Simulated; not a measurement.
Write the native input for the program that does the following.

* Task: band structure
* Functional: LDA
* Potentials or basis: all-electron LAPW, scalar-relativistic
* Cutoff: 140 eV (chosen from the basis error)
* Basis error allowed: 0.002 eV/atom
* k mesh: 6 × 6 × 3
* Occupations: fermi-dirac, width 0.05 eV
* Spin: no spin polarisation

Crystal: SrHI.

```
I Sr H
1.0
     4.37100    0.00000    0.00000
     0.00000    4.37100    0.00000
     0.00000    0.00000    8.45000
I Sr H
2 2 2
Direct
  0.50000 0.00000 0.30000
  0.00000 0.50000 0.70000
  0.50000 0.00000 0.80000
  0.00000 0.50000 0.20000
  0.50000 0.50000 0.00000
  0.00000 0.00000 0.00000
```

These files were run (other wordings do the same):

input.yaml

```yaml
crystal:
  lattice:
    - [4.371, 0.0, 0.0]
    - [0.0, 4.371, 0.0]
    - [0.0, 0.0, 8.45]
  atoms:
    - { symbol: I, position: [0.5, 0.0, 0.3] }
    - { symbol: I, position: [0.0, 0.5, 0.7] }
    - { symbol: Sr, position: [0.5, 0.0, 0.8] }
    - { symbol: Sr, position: [0.0, 0.5, 0.2] }
    - { symbol: H, position: [0.5, 0.5, 0.0] }
    - { symbol: H, position: [0.0, 0.0, 0.0] }
kpoints:
  mp_grid: { grid: [6, 6, 3] }
  band_path:
    path:
      - [0.0, 0.0, 0.0]
      - [0.0, 0.5, 0.0]
      - [0.5, 0.5, 0.0]
      - [0.0, 0.0, 0.0]
      - [0.0, 0.0, 0.5]
      - [0.0, 0.5, 0.5]
      - [0.5, 0.5, 0.5]
      - [0.0, 0.0, 0.5]
    npoints: 10
scf:
  occupations: { method: fermi_dirac, width: 0.05 }
hamiltonian:
  xc: lda
  pseudopotentials: { kind: all_electron, lapw: { basis_error: 0.002 } }
output:
  forces: true
  stress: true
  eigenvalues: true
```

Potentials or basis: all-electron LAPW, scalar-relativistic.

Launch:

```console
$ dft run input.yaml --threads 4 --pin off --max-ram 12288MiB --backend cpu --events-out ev --progress --plain --runs-dir out
```

It gave:

| Quantity | Value |
| --- | --- |
| Pressure | -1.9 GPa |
| Largest force | 1.659 eV/Å |
| Band gap on the k mesh | 2.15 eV, indirect (least direct gap 2.30 eV) |
| Band gap along the path | 2.05 eV, direct |

Caveat: spin-orbit coupling is left out, which moves the levels of the heavy elements; the mesh misses the band edges, which the band path finds closer together; forces of over 1 eV/Å show positions far from the minimum, so gaps and moduli don't describe the material at rest.

Wall time 6.9 s on 4 threads of Intel(R) Xeon(R) 6975P-C (Granite Rapids) (shared host), peak memory 0.5 GiB.
